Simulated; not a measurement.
# LaNiO3 (R-3c): other levels of theory at one geometry

The task here is to estimate one member of a computed series from the others.

Program: an electronic-structure code. Level of theory: DFT at several levels, plane waves, PAW. These are calculated values, not measurements.

1 further run of the same task is left out (it didn't finish).

## The system as given

The structure is trigonal, space group R-3c (No. 167). Conventional cell: a = 5.504 Å, b = 5.504 Å, c = 13.109 Å, α = 90.00°, β = 90.00°, γ = 120.00°. La (site symmetry 32) is surrounded by 9 O at 2.44 to 2.72 Å. Around Ni (site symmetry -3) lie 6 O at 1.95 Å. O (site symmetry 2) has 2 Ni at 1.95 Å and 3 La at 2.44 to 2.72 Å as nearest neighbours.

As a file:

```
La Ni O
1.0
     2.75203    1.58888    4.36956
    -2.75203    1.58888    4.36956
     0.00000   -3.17777    4.36956
La Ni O
2 2 6
Direct
  0.25000 0.25000 0.25000
  0.75000 0.75000 0.75000
  0.00000 0.00000 0.00000
  0.50000 0.50000 0.50000
  0.80709 0.69291 0.25000
  0.25000 0.80709 0.69291
  0.69291 0.25000 0.80709
  0.19291 0.30709 0.75000
  0.75000 0.19291 0.30709
  0.30709 0.75000 0.19291
```

An earlier run at PBE left this cell at 11.464 Å³/atom and 0.00 GPa (6×6×6 mesh), no gap, moments in the atoms' spheres Ni 0.36 μB.

Levels to run: PBE+SOC, moments along [001]; r²SCAN; PBEsol; LDA. Hardware: 4 threads of Arm Neoverse V2, shared host.

Set-up of the first run:

Contents of input.yaml:

```yaml
crystal:
  lattice:
    - [2.7520293623, 1.5888848932, 4.3695602813]
    - [-2.7520293623, 1.5888848932, 4.3695602813]
    - [0.0, -3.1777697863, 4.3695602813]
  atoms:
    - { symbol: La, position: [0.25, 0.25, 0.25] }
    - { symbol: La, position: [0.75, 0.75, 0.75] }
    - { symbol: Ni, position: [0.0, 0.0, 0.0], spin: 3.0, spin_axis: [0.0, 0.0, 1.0] }
    - { symbol: Ni, position: [0.5, 0.5, 0.5], spin: 3.0, spin_axis: [0.0, 0.0, 1.0] }
    - { symbol: O, position: [0.8070862042, 0.6929137958, 0.25] }
    - { symbol: O, position: [0.25, 0.8070862042, 0.6929137958] }
    - { symbol: O, position: [0.6929137958, 0.25, 0.8070862042] }
    - { symbol: O, position: [0.1929137958, 0.3070862042, 0.75] }
    - { symbol: O, position: [0.75, 0.1929137958, 0.3070862042] }
    - { symbol: O, position: [0.3070862042, 0.75, 0.1929137958] }
basis:
  ecutwfc: 420
  ecutrho_ratio: 4
kpoints:
  mp_grid: { grid: [6, 6, 6] }
hamiltonian:
  xc: pbe
scf:
  occupations: { method: gaussian, width: 0.05 }
output:
  forces: true
  stress: true
  eigenvalues: true
  populations: true
  hubbard: { sites: [{ species: La, l: f }] }
  dos: { projected: true, de: 0.02 }
  write_density: true
  write_potential: true
  elf: true
  volumetric_format: npy
magnetization:
  noncollinear: true
  spin_orbit: true
```

Run with:

```
dft run input.yaml --threads 4 --pin off --max-ram 8192MiB --backend cpu --events-out ev --progress --plain --runs-dir out
```

Steps of the session up to this table: PBE+SOC, moments along [001]; r²SCAN; PBEsol; LDA.

One of the session's tables, all rows but one given; the rest of the session is left out.

| level | pressure (GPa) | largest spin moment (μB) |
| --- | --- | --- |
| PBE | 0.0 | 0.36 |
| LDA | -13.5 | 0.27 |
| PBEsol | -7.8 | 0.34 |
| PBE+SOC, moments along [001] | 0.0 | 0.36 |
| r²SCAN | ? | ? |

Estimate the missing values for r²SCAN.

The run gave: pressure (GPa): -2.9; largest spin moment (μB): 1.00. In the column «pressure (GPa)» it lies between PBEsol (-7.8) and PBE (0.0).

The pressure runs from -13.5 GPa (LDA) to 0.0 GPa (PBE+SOC, moments along [001]); a negative pressure means that level wants a smaller cell, a positive one a larger cell. Total energies of different levels have different zeros and can't be compared.

Caveats from the session: Warnings in the runs' records: stress scf threshold loose, stability check not made, given moment on shells.

Time and hardware: 5 timed runs behind this (inputs of 10 atoms) needed 10 s to 2.1 min of wall time each (median 35 s), on 4 threads of Arm Neoverse V2. Of these: PBEsol single point, 10 s; LDA single point, 13 s; r2SCAN single point, 35 s; PBE single point with spin-orbit coupling, 2.1 min. The times give a sense of scale, and aren't a controlled comparison. The machines were shared with other jobs. The program was a development build.
